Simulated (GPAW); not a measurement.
## In2Pt (Damiaoite): optical spectrum with LDA

The system is In2Pt (Damiaoite).

```xyz
3
Lattice="0.0000 3.1820 3.1820 3.1820 0.0000 3.1820 3.1820 3.1820 0.0000" Properties=species:S:1:pos:R:3 pbc="T T T"
Pt    0.0000    0.0000    0.0000
In    4.7730    4.7730    4.7730
In    1.5910    1.5910    1.5910
```

- Program: GPAW 26.7.0
- Task: optical spectrum
- Functional: LDA
- Potentials or basis: the program's PAW data sets (release 1.2.1) made for this functional
- Cutoff: 400 eV
- Basis: pw
- k mesh: 6 × 6 × 6
- Occupations: fermi-dirac, width 0.05 eV
- Spin: no spin polarisation
- Eta: 0.1 eV
- Response ecut: 50 eV
- Scissors: 0 eV
- Kernel: RPA
- Maxiter: 150
- Response k mesh: 14 × 14 × 14
- Domega0: 0.05 eV
- Omega2: 10 eV
- Response bands: 51
- Directions: ["x"]
- Intraband: yes

```
Band gap on the k mesh : none (metal or under the smearing width)
```

Dielectric function (mean over the directions given):
| energy (eV) | real part | imaginary part |
| --- | --- | --- |
| 0.67 | -102.74 | 50.12 |
| 1.26 | -33.91 | 14.50 |
| 1.89 | -11.83 | 8.43 |
| 2.54 | -0.13 | 8.39 |
| 3.17 | -5.11 | 12.30 |
| 3.76 | -4.99 | 6.30 |
| 4.44 | -3.33 | 5.16 |
| 5.01 | -1.25 | 5.02 |
| 5.68 | -1.82 | 4.18 |
| 6.31 | -1.51 | 3.90 |
| 6.87 | -1.36 | 4.75 |
| 7.55 | -2.18 | 2.54 |
| 8.16 | -1.52 | 1.92 |
| 8.80 | -1.01 | 1.72 |
| 9.47 | -0.90 | 1.58 |
| 10.16 | -0.79 | 1.26 |
| 10.78 | -0.64 | 1.18 |
| 11.41 | -0.49 | 0.97 |
| 12.08 | -0.45 | 0.83 |
| 12.65 | -0.21 | 0.67 |
| 13.36 | -0.04 | 0.55 |
| 13.97 | 0.18 | 0.61 |
| 14.61 | 0.21 | 0.62 |
| 15.26 | 0.28 | 0.62 |
| 15.94 | 0.28 | 0.57 |
| 16.64 | 0.37 | 0.54 |
| 17.36 | 0.39 | 0.50 |
| 18.12 | 0.49 | 0.44 |
| 18.90 | 0.53 | 0.50 |
| 19.87 | 0.53 | 0.54 |

Wall time 3.7 min on 1 thread of Arm Neoverse V2, on a shared host, peak memory 0.5 GiB.

Caveat: the intraband term hangs on this k mesh; the long-wavelength limit can be off by several per cent where d states take part; independent-particle spectra lack excitons. Spin-orbit coupling is left out, which matters for the levels of Pt.
